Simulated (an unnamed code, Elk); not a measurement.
# Density of states of Pd

Space group Fm-3m (No. 225). a = 3.890 Å, b = 3.890 Å, c = 3.890 Å, α = 90.00°, β = 90.00°, γ = 90.00°
```tsv
atom	site	symmetry	x	y	z
Pd	4a	m-3m	0.0000	0.0000	0.0000
```

The runs use the primitive cell with vectors (0.000, 1.945, 1.945), (1.945, 0.000, 1.945), (1.945, 1.945, 0.000) Å, to which the k mesh refers.

It takes space group Fm-3m (No. 225, cubic). Conventional cell: a = 3.890 Å, b = 3.890 Å, c = 3.890 Å, α = 90.00°, β = 90.00°, γ = 90.00°. Pd (site symmetry m-3m) has 12 Pd at 2.75 Å as nearest neighbours.

The cell comes from COD entry 9008478, which wasn't checked; take it as a given geometry.

Spin polarisation is left out, and whether a magnetic state lies lower isn't shown here.

Method: DFT, PBE, all-electron APW+lo, Dirac cores, scalar-relativistic bands (Elk 11.2.3 with local patches).

The runs use a Γ-centred 14×14×14 k mesh, Fermi–Dirac smearing of 0.0816 eV, R·Kmax = 8 on the mean sphere radius, lmax = 10, no spin polarisation; the unnamed code's LAPW agrees with Elk's plain run of this crystal in finding no gap (where the two part, Elk's levels and gaps are left out).

States per eV and cell, averaged over 0.6 eV, from -7.3 to 5.9 eV, with energies (bin centres) from the Fermi level; empty bins are left out. The partial columns, the largest 4 alone, are parts inside the muffin-tin spheres by angular momentum, or the part between the spheres (interstitial), summed over atoms of an element.

| E (eV) | total | Pd d | interstitial | Pd p | Pd s |
| --- | --- | --- | --- | --- | --- |
| -7.1 | 0.02 | 0.00 | 0.01 | 0.00 | 0.01 |
| -6.5 | 0.07 | 0.00 | 0.03 | 0.00 | 0.03 |
| -5.9 | 0.12 | 0.01 | 0.06 | 0.01 | 0.05 |
| -5.3 | 0.63 | 0.31 | 0.19 | 0.02 | 0.11 |
| -4.8 | 2.03 | 1.32 | 0.48 | 0.05 | 0.17 |
| -4.2 | 1.74 | 1.28 | 0.35 | 0.05 | 0.06 |
| -3.6 | 1.55 | 1.22 | 0.26 | 0.05 | 0.02 |
| -3.0 | 1.96 | 1.59 | 0.28 | 0.06 | 0.03 |
| -2.4 | 2.29 | 1.87 | 0.30 | 0.08 | 0.03 |
| -1.9 | 1.76 | 1.48 | 0.19 | 0.06 | 0.02 |
| -1.3 | 1.87 | 1.66 | 0.15 | 0.04 | 0.02 |
| -0.7 | 1.66 | 1.53 | 0.09 | 0.02 | 0.01 |
| -0.1 | 2.06 | 1.95 | 0.08 | 0.02 | 0.01 |
| 0.5 | 0.46 | 0.38 | 0.04 | 0.02 | 0.02 |
| 1.0 | 0.24 | 0.14 | 0.05 | 0.03 | 0.02 |
| 1.6 | 0.25 | 0.13 | 0.06 | 0.04 | 0.02 |
| 2.2 | 0.25 | 0.12 | 0.07 | 0.05 | 0.02 |
| 2.8 | 0.26 | 0.11 | 0.07 | 0.05 | 0.02 |
| 3.3 | 0.26 | 0.10 | 0.08 | 0.06 | 0.02 |
| 3.9 | 0.25 | 0.09 | 0.08 | 0.06 | 0.02 |
| 4.5 | 0.24 | 0.08 | 0.08 | 0.06 | 0.02 |
| 5.1 | 0.22 | 0.07 | 0.08 | 0.06 | 0.02 |
| 5.7 | 0.20 | 0.06 | 0.07 | 0.05 | 0.01 |

(1) Which of the resolved shells contributes most within 0.3 eV of the Fermi level?

(2) Where is the centre of the filled Pd d states between -15 eV and the top of the filled states?

## Answers

(1) Pd d, with 94 % of all states there; Pd p follows with 1 %.

(2) -2.43 eV from the Fermi level.

Wall time of the runs: unnamed code, 23 s on one thread (processor not recorded). Some hosts were shared with other jobs. The unnamed code was a development build.
